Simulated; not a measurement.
Crystal: Ac.

```
Ac
1.0
     0.00000    2.65550    2.65550
     2.65550    0.00000    2.65550
     2.65550    2.65550    0.00000
Ac
1
Direct
  0.00000 0.00000 0.00000
```

- Program: an electronic-structure code
- Task: relaxation of cell and atoms
- Functional: PBEsol
- Dispersion: D4
- Potentials or basis: all-electron LAPW, relativistic spinors
- Basis error allowed: 0.002 eV/atom
- k mesh: 7 × 7 × 7
- Occupations: methfessel-paxton, width 0.05 eV
- Spin: non-collinear spin, random start, spin-orbit coupling
- Starting moments: [[-0.051, -0.082, 0.128]] μB

At the start: volume 37.45 Å³/atom.

**Question.** How do energy, volume and symmetry change on relaxing?

**Answer.** Over 4 steps the energy falls by 5.1 meV/atom and the volume is 36.20 Å³/atom (-3.4 %); space group Fm-3m (No. 225, to 0.05 Å); moment 0.00 μB per cell.

The path:
```
step  energy change (eV)  largest force (eV/Å)  volume (Å³)
   1              0.0000                0.0000        37.45
   2             -0.0050                0.0000        36.35
   3             -0.0051                0.0000        36.20
   4             -0.0051                0.0000        36.20
```

Final structure:
```
CELL_PARAMETERS angstrom
0.00000 2.62549 2.62549
2.62549 0.00000 2.62549
2.62549 2.62549 0.00000
ATOMIC_POSITIONS crystal
Ac 0.00000 0.00000 0.00000
```

Caveat: the starting moments weren't kept.

Run time: a run of the PBEsol+D4 cell relaxation with spin-orbit coupling behind this took 3.5 min of wall time on 2 threads of Intel Xeon Platinum 8259CL (Skylake/Cascade Lake), with a peak memory of 0.73 GiB. Launch command: `dft run input.yaml --threads 2 --pin off --max-ram 5120MiB --backend cpu --events-out ev --progress --plain --runs-dir out`. The host was shared with other jobs. The program was a development build.
